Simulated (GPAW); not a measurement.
# InGaAs2 (P-4m2) in GPAW: further runs, part 2 of 2

GPAW 26.7.0. The steps go on from the part before.

## (3) Band structure, PBEsol, spin-orbit coupling, no magnetisation

run.py

```python
import numpy as np
from ase import Atoms
from ase.dft.bandgap import bandgap
from ase.io import write
from ase.units import GPa
from gpaw import GPAW, PW, setup_paths
from gpaw.spinorbit import soc_eigenstates

setup_paths.insert(0, '.')

atoms = Atoms(['In', 'As', 'As', 'Ga'],
              cell=[[4.2250012014, 0.0, 0.0],
                    [0.0, 4.2250012014, 0.0],
                    [0.0, 0.0, 5.962148]],
              scaled_positions=[[0.0, 0.0, 0.5],
                                [0.0, 0.5, 0.231525],
                                [0.5, 0.0, 0.768475],
                                [0.5, 0.5, 0.0]],
              pbc=True)

calc = GPAW(mode=PW(600),
            xc='PBEsol',
            kpts={'size': (6, 6, 5), 'gamma': True},
            occupations={'name': 'fermi-dirac', 'width': 0.05},
            nbands=25,
            convergence={'density': 1e-05, 'energy': 1e-05},
            maxiter=150,
            txt='gpaw.txt')
atoms.calc = calc
energy = atoms.get_potential_energy()
forces = atoms.get_forces()
stress = atoms.get_stress()
calc.write('gs.gpw')
write('result.traj', atoms)
print(f'Energy: {energy:.6f} eV')
print('Forces (eV/A):')
print(forces.round(4))
print('Stress (GPa):', (stress / GPa).round(3))
print('Fermi level:', round(calc.get_fermi_level(), 4), 'eV')
print(f'Gap: {bandgap(calc)[0]:.4f} eV, direct: {bandgap(calc, direct=True)[0]:.4f} eV')

path = atoms.cell.bandpath('GXMGZRAZ,XR,MA', npoints=100, eps=1e-4)
bs_calc = calc.fixed_density(kpts=path, symmetry='off', nbands=44,
                             convergence={'bands': 'CBM+6.0', 'eigenstates': 1e-6}, txt='bands.txt')
bs = bs_calc.band_structure()
bs.write('bs.json')
print(f'Gap on the path: {bandgap(bs_calc)[0]:.4f} eV')

soc = soc_eigenstates(bs_calc, theta=90, phi=45)
np.savetxt('soc_bands.dat', soc.eigenvalues(), fmt='%.4f')
mesh = soc_eigenstates('gs.gpw', theta=90, phi=45)
np.savetxt('soc_mesh.dat', mesh.eigenvalues(), fmt='%.4f')
print('Fermi level with spin-orbit coupling:', round(mesh.fermi_level, 4), 'eV')
```

Potentials or basis: PAW data sets generated in the run's folder for this functional, pw.

Command:

```sh
$ gpaw-setup -f PBEsol As Ga In
$ OMP_NUM_THREADS=1 python run.py
```

gpaw.txt:

```text
__  _  _
 | _ |_)|_||  |
 |__||  | ||/\| - 26.7.0

Input parameters:
  mode=PW(ecut=600.0),
  convergence={'density': 1e-05, 'energy': 1e-05},
  kpts=MonkhorstPack(size=(6, 6, 5), gamma=True),
  maxiter=150,
  nbands=25,
  occupations=Occupations(name='fermi-dirac', width=0.05),
  xc=XC(name='PBEsol')

Diagonalizing LCAO Hamiltonian
Converting LCAO to pw mode
    .---------.
   /|         |
  / |         |
 *  |         |
 |  |         |
 |  | As      |
 In |         |
 | As---------.
 | /   Ga    /
 |/         /
 *---------*

Atoms  # Å, Bohr magnetons
|   | symbol |        x |        y |        z |    initial magnetic moments |
|---|--------|----------|----------|----------|-----------------------------|
| 0 |     In | 0.000000 | 0.000000 | 2.981074 | ( 0.0000,  0.0000,  0.0000) |
| 1 |     As | 0.000000 | 2.112501 | 1.380386 | ( 0.0000,  0.0000,  0.0000) |
| 2 |     As | 2.112501 | 0.000000 | 4.581762 | ( 0.0000,  0.0000,  0.0000) |
| 3 |     Ga | 2.112501 | 2.112501 | 0.000000 | ( 0.0000,  0.0000,  0.0000) |

Unit cell  # Å
| periodic |        x |        y |        z |  lengths |    angles |
|----------|----------|----------|----------|----------|-----------|
|      yes | 4.225001 | 0.000000 | 0.000000 | 4.225001 | 90.000000 |
|      yes | 0.000000 | 4.225001 | 0.000000 | 4.225001 | 90.000000 |
|      yes | 0.000000 | 0.000000 | 5.962148 | 5.962148 | 90.000000 |

Number of symmetries: 8
Symmetry operations  # r_c * U_cc + t_c -> r_c
|   | kind |            matrix            |
|---|------|------------------------------|
| 0 |  E   |  1, 0, 0,  0, 1, 0,  0, 0, 1 |
| 1 |  σ   |  1, 0, 0,  0,-1, 0,  0, 0, 1 |
| 2 |  C2  |  0, 1, 0,  1, 0, 0,  0, 0,-1 |
| 3 |  S4  |  0, 1, 0, -1, 0, 0,  0, 0,-1 |
| 4 |  S4  |  0,-1, 0,  1, 0, 0,  0, 0,-1 |
| 5 |  C2  |  0,-1, 0, -1, 0, 0,  0, 0,-1 |
| 6 |  σ   | -1, 0, 0,  0, 1, 0,  0, 0, 1 |
| 7 |  C2  | -1, 0, 0,  0,-1, 0,  0, 0, 1 |

BZ-sampling:
  Number of BZ points: 180
  Number of IBZ points: 30

  Monkhorst-Pack size: [6, 6, 5]
  Monkhorst-Pack shift: [0.08333333333333333, 0.08333333333333333, 0.0]

K-points  # in reciprocal-cell coordinates
|     |                                coordinates |     weight |
|-----|--------------------------------------------|------------|
|   0 | (  0.00000000,   0.00000000,   0.00000000) | 0.00555556 |
|   1 | (  0.00000000,   0.00000000,   0.20000000) | 0.01111111 |
|   2 | (  0.00000000,   0.00000000,   0.40000000) | 0.01111111 |
|   3 | (  0.16666667,   0.00000000,   0.00000000) | 0.02222222 |
|   4 | (  0.16666667,   0.00000000,   0.20000000) | 0.04444444 |
|   5 | (  0.16666667,   0.00000000,   0.40000000) | 0.04444444 |
|   6 | (  0.16666667,   0.16666667,   0.00000000) | 0.02222222 |
|   7 | (  0.16666667,   0.16666667,   0.20000000) | 0.04444444 |
|   8 | (  0.16666667,   0.16666667,   0.40000000) | 0.04444444 |
|   9 | (  0.33333333,   0.00000000,   0.00000000) | 0.02222222 |
| ... |                                            |            |
|  29 | (  0.50000000,   0.50000000,   0.40000000) | 0.01111111 |

Plane wave coefficients: 3579
[... 93 lines left out ...]

    Using partial waves for Ga as LCAO basis

Reference energy: -335665.930775  # eV

eigensolver:
  PPCG
  Converge bands: occupied
  niter=2

density mixing:
  MSR1-Mixer
  Pratt-step length: 0.05
  Maximum mixing coefficient: 0.75
  Old densities: 10
  SVD Regularization: 0.005
  Good broyden scale: 1.0
  Trust region scale: 1.0
  Backstep threshold: 4.0
  History deletion threshold: 6.0
  Fourier metric: weight=20.0, sigma=0.015

occupation numbers:
  Fermi-Dirac:
    width: 0.0500  # eV

poisson solver:
  ecut: 4800.0  # eV

xc functional:
  name: PBEsol with 2 nearest neighbor stencil

convergence criteria:
- Maximum integral of absolute [dens]ity change: 1e-05 electrons / valence electron
- Maximum [total energy] change in last 3 cyles: 1e-05 eV / valence electron
- Maximum integral of absolute [eigenst]ate change: 4e-08 eV^2 / valence electron
maximum number of iterations: 150

SCF iterations
|iter     | |      energy | eigst |  dens |
|---------|-|-------------|-------|-------|
|iter:   1| |  -17.980147 | -0.43 |       |
|iter:   2| |  -17.919229 | -2.42 | -1.09 |
|iter:   3| |  -17.669340 | -2.04 | -1.13 |
|iter:   4| |  -17.666211 | -3.54 | -1.73 |
|iter:   5| |  -17.665971 | -4.36 | -2.32 |
|iter:   6| |  -17.665844 | -5.20 | -2.79 |
|iter:   7| |  -17.665858c| -6.23 | -3.22 |
|iter:   8| |  -17.665859c| -7.54c| -4.00 |
|iter:   9| |  -17.665859c| -7.99c| -4.77 |
|iter:  10| |  -17.665859c| -8.33c| -5.45c|

Converged in 10 steps
Energy contributions relative to reference atoms: (reference = -335665.930775)

Energy contributions:
  Kinetic:          35.148442
  Coulomb:         -32.879955
  Zero:              0.144836
  External:          0.000000
  Xc:              -20.078489
  Entropy:          -0.001385
  Spinorbit:         0.000000
  ----------------------------
  Free energy:     -17.666551
  Extrapolated:    -17.665859

dipole moment: (-28.254624, -28.254624, -15.258360)  # |e|*Ang

Fermi level: 4.229
Eigenvalues  # (at kpt = [0.000, 0.000, 0.000])
| band index |      eig [eV] | occ [0-2] |
|------------|---------------|-----------|
|          0 |       -10.050 |     2.000 |
|        ... |               |           |
|          6 |        -5.755 |     2.000 |
|          7 |        -1.889 |     2.000 |
|          8 |         1.793 |     2.000 |
|          9 |         1.793 |     2.000 |
|         10 |         3.792 |     2.000 |
|         11 |         4.078 |     1.908 |
[... 8 lines left out ...]
|         20 |        13.290 |     0.000 |
|         21 |        13.290 |     0.000 |
|        ... |               |           |
|         24 |        14.398 |     0.000 |

No gap
No difference between direct/indirect transitions

Forces  # eV/Ang
|       x |       y |        z |
|---------|---------|----------|
| 0.00000 | 0.00000 |  0.00000 |  # In   0
| 0.00000 | 0.00000 |  0.04533 |  # As   1
| 0.00000 | 0.00000 | -0.04533 |  # As   2
| 0.00000 | 0.00000 |  0.00000 |  # Ga   3

Stress tensor  # eV/Ang^3
|         x |        y |         z |
|-----------|----------|-----------|
|  0.015698 | 0.000000 | -0.000000 |
|  0.000000 | 0.015698 |  0.000000 |
| -0.000000 | 0.000000 |  0.014518 |

# Writing to gs.gpw (mode='')
```

stdout:

```text
Energy: -17.665859 eV
Forces (eV/A):
[[ 0.      0.      0.    ]
 [ 0.      0.      0.0453]
 [ 0.      0.     -0.0453]
 [ 0.      0.      0.    ]]
Stress (GPa): [ 2.515  2.515  2.326  0.    -0.     0.   ]
Fermi level: 4.2294 eV
Gap: 0.0000 eV, direct: 0.0000 eV
Gap on the path: 0.0000 eV
Fermi level with spin-orbit coupling: 4.2948 eV
```

Results:

```
Free energy             : -17.6666 eV
Pressure                : -2.5 GPa
Largest force           : 0.045 eV/Å
Band gap on the k mesh  : 0.07 eV, direct
Band gap along the path : 0.06 eV, indirect (least direct gap 0.07 eV)
```

Forces on the atoms (eV/Å):
```
In   0.000  0.000  0.000
As   0.000  0.000  0.045
As   0.000  0.000 -0.045
Ga   0.000  0.000  0.000
```

Stress tensor (GPa, compression positive):
```
-2.52  0.00  0.00
 0.00 -2.52  0.00
 0.00  0.00 -2.33
```

Levels at the corners of the path, in eV from the valence-band top:
| point | band 23 | band 24 | band 25 | band 26 | band 27 | band 28 | band 29 | band 30 |
| --- | --- | --- | --- | --- | --- | --- | --- | --- |
| Γ | -0.35 | -0.35 | -0.01 | -0.01 | 0.06 | 0.06 | 1.47 | 1.47 |
| X | -1.43 | -1.43 | -0.89 | -0.89 | 1.87 | 1.87 | 2.84 | 2.84 |
| M | -2.35 | -2.35 | -2.23 | -2.23 | 1.40 | 1.40 | 1.45 | 1.45 |
| Γ | -0.35 | -0.35 | -0.01 | -0.01 | 0.06 | 0.06 | 1.47 | 1.47 |
| Z | -1.24 | -1.24 | -1.24 | -1.24 | 1.74 | 1.74 | 1.92 | 1.92 |
| R | -1.01 | -1.01 | -0.74 | -0.74 | 0.41 | 0.41 | 0.90 | 0.90 |
| A | -2.98 | -2.98 | -2.91 | -2.91 | 3.95 | 3.95 | 4.15 | 4.15 |
| Z | -1.24 | -1.24 | -1.24 | -1.24 | 1.74 | 1.74 | 1.92 | 1.92 |
| X | -1.43 | -1.43 | -0.89 | -0.89 | 1.87 | 1.87 | 2.84 | 2.84 |
| R | -1.01 | -1.01 | -0.74 | -0.74 | 0.41 | 0.41 | 0.90 | 0.90 |
| M | -2.35 | -2.35 | -2.23 | -2.23 | 1.40 | 1.40 | 1.45 | 1.45 |
| A | -2.98 | -2.98 | -2.91 | -2.91 | 3.95 | 3.95 | 4.15 | 4.15 |

Caveat: spin-orbit coupling was added after a scalar SCF, so levels and gaps hold it while energy, forces, pressure and moments don't; this program's spin-orbit splittings come out too wide for heavy elements. As with any semilocal functional, this PBEsol gap is likely too small.

## (4) Equation of state, LDA

run.py

```python
from ase import Atoms
from ase.eos import EquationOfState
from ase.io import Trajectory
from ase.units import GPa
from gpaw import GPAW, PW

atoms = Atoms(['In', 'As', 'As', 'Ga'],
              cell=[[4.2250012014, 0.0, 0.0],
                    [0.0, 4.2250012014, 0.0],
                    [0.0, 0.0, 5.962148]],
              scaled_positions=[[0.0, 0.0, 0.5],
                                [0.0, 0.5, 0.231525],
                                [0.5, 0.0, 0.768475],
                                [0.5, 0.5, 0.0]],
              pbc=True)

traj = Trajectory('eos.traj', 'w')
volumes, energies = [], []
for x in [0.94, 0.96, 0.98, 1.0, 1.02, 1.04, 1.06]:
    a = atoms.copy()
    a.set_cell(atoms.cell * x**(1 / 3), scale_atoms=True)
    calc = GPAW(mode=PW(600),
                xc='LDA',
                kpts={'size': (5, 5, 4), 'gamma': True},
                occupations={'name': 'fermi-dirac', 'width': 0.05},
                nbands=25,
                convergence={'density': 1e-05, 'energy': 1e-05},
                maxiter=150,
                txt=f'eos-{x:.2f}.txt')
    a.calc = calc
    energies.append(a.get_potential_energy(force_consistent=True))
    volumes.append(a.get_volume())
    p = -a.get_stress()[:3].mean() / GPa
    calc.write(f'eos-{x:.2f}.gpw')
    traj.write(a)
    print(f'{x:.2f} {volumes[-1]:10.4f} A^3 {energies[-1]:14.6f} eV {p:9.3f} GPa', flush=True)

v0, e0, B = EquationOfState(volumes, energies, eos='birchmurnaghan').fit()
print(f'V0 = {v0:.4f} A^3, E0 = {e0:.6f} eV, B0 = {B / GPa:.2f} GPa')
```

Potentials or basis: the program's PAW data sets (release 1.2.1) made for this functional, pw.

Command:

```sh
$ OMP_NUM_THREADS=1 python run.py
```

The run converged. Its results:

```
Equilibrium volume                        : 24.77 Å³/atom (rough: see the caveat)
Bulk modulus at fixed shape and positions : 67 GPa (rough)
```

Energy against volume, from the lowest point:
```csv
volume (Å³/atom),energy (meV/atom)
25.011,0.00
25.543,4.32
26.075,12.66
26.607,24.54
27.139,39.55
27.671,57.31
28.203,77.49
```

Caveat: the minimum lies near or beyond the end of the volumes run; the cell was scaled at fixed shape and fractional positions, which overstates the stiffness of a crystal with free parameters, most of all of layers and chains.

## (5) The runs side by side

| task | level | potentials or basis | spin | k mesh | band path | band points | spin axis theta (degrees) | spin axis phi (degrees) | soc after scf | pressure (GPa) | largest force (eV/Å) |
| --- | --- | --- | --- | --- | --- | --- | --- | --- | --- | --- | --- |
| band structure | PBEsol | PAW data sets generated in the run's folder for this functional, pw | off | 6 × 6 × 5 | GXMGZRAZ,XR,MA | 100 | - | - | - | -2.5 | 0.05 |
| band structure | PBEsol | PAW data sets generated in the run's folder for this functional, pw | SOC, no magnetisation | 6 × 6 × 5 | GXMGZRAZ,XR,MA | 100 | 90 | 45 | second variation | -2.5 | 0.05 |
| equation of state | LDA | the program's PAW data sets (release 1.2.1) made for this functional, pw | off | 5 × 5 × 4 | - | - | - | - | - | - | - |

Alike in all rows: cell as given; cutoff (eV) 600; smearing fermi-dirac 0.05 eV.

Caveats: spin-orbit coupling is left out, which moves the levels of the heavy elements (some runs); spin-orbit coupling was added after a scalar SCF, so levels and gaps hold it while energy, forces, pressure and moments don't (some runs); this program's spin-orbit splittings come out too wide for heavy elements (some runs); the minimum lies near or beyond the end of the volumes run (some runs); the cell was scaled at fixed shape and fractional positions, which overstates the stiffness of a crystal with free parameters, most of all of layers and chains (some runs).

Total energies depend on the potentials used, so only differences within one code and one set of settings carry meaning.
